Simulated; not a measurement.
## Sc on a Ru site in GdRu2, calculated

Computed with a plane-wave PAW code (scalar-relativistic, PAW set soft_2): PBEsol, collinear spin, 420 eV cutoff, k-mesh 3×3×3.

The relaxed host crystal (no gap at this level of theory):

```
Gd Ru
1.0
     2.64090    1.52472    4.31209
    -2.64090    1.52472    4.31209
     0.00000   -3.04945    4.31209
Gd Ru
2 4
Direct
  0.37565 0.37565 0.37565
  0.62564 0.62564 0.62564
  0.99816 0.99816 0.99816
  0.00127 0.00127 0.49816
  0.49816 0.00127 0.00127
  0.00127 0.49816 0.00127
```

Supercell of 24 atoms, rows of the matrix [[-1,1,1],[1,-1,1],[1,1,-1]] times the cell vectors; Sc on a Ru site at (0.998, 0.998, 0.998) in fractions of the cell above. Atoms are relaxed at the host's cell, from a start shaken by 0.03 Å near the defect.

Distances from the Sc atom (Å), by shell of the perfect crystal:

```
shell      perfect crystal  relaxed, charge 0
 6 Ru  2.64 (2.62 to 2.66)               2.68
 6 Gd                 3.10               3.17
```

| charge | moment of the cell (μB) | moment on Sc (μB) | gap of the cell on the mesh (eV) |
| --- | --- | --- | --- |
| 0 | 54.23 | 0.06 | 0.00 |

Formation energy of the neutral defect: -0.16 eV, taking atoms from and to the elements' standard states (no corrections for gases), so it belongs to those chemical potentials alone.

A negative value doesn't mean that the atoms enter by themselves: with the elements as reservoirs, compounds of them would form first.

Caveats: Gd without a U keeps its half-filled shell, but its 4f levels lie too near the Fermi level; open f or d shells may hold a state above the lowest; small supercell, so energies and levels can be off by tenths of an eV; one random start near the defect, so other minima are possible.

Wall times, where recorded: PBEsol single point (24 atoms), 59 s; PBEsol cell relaxation (6 atoms), 5.9 min; PBEsol relaxation (24 atoms), 7 min. They ran on 8 threads of Arm Neoverse V2. Launch command: `dft run input.yaml --threads 8 --pin off --max-ram 14336MiB --backend cpu --events-out ev --progress --plain --runs-dir out`. This isn't a like-for-like benchmark. The machines were shared, so the times are rough. The program was a development build.
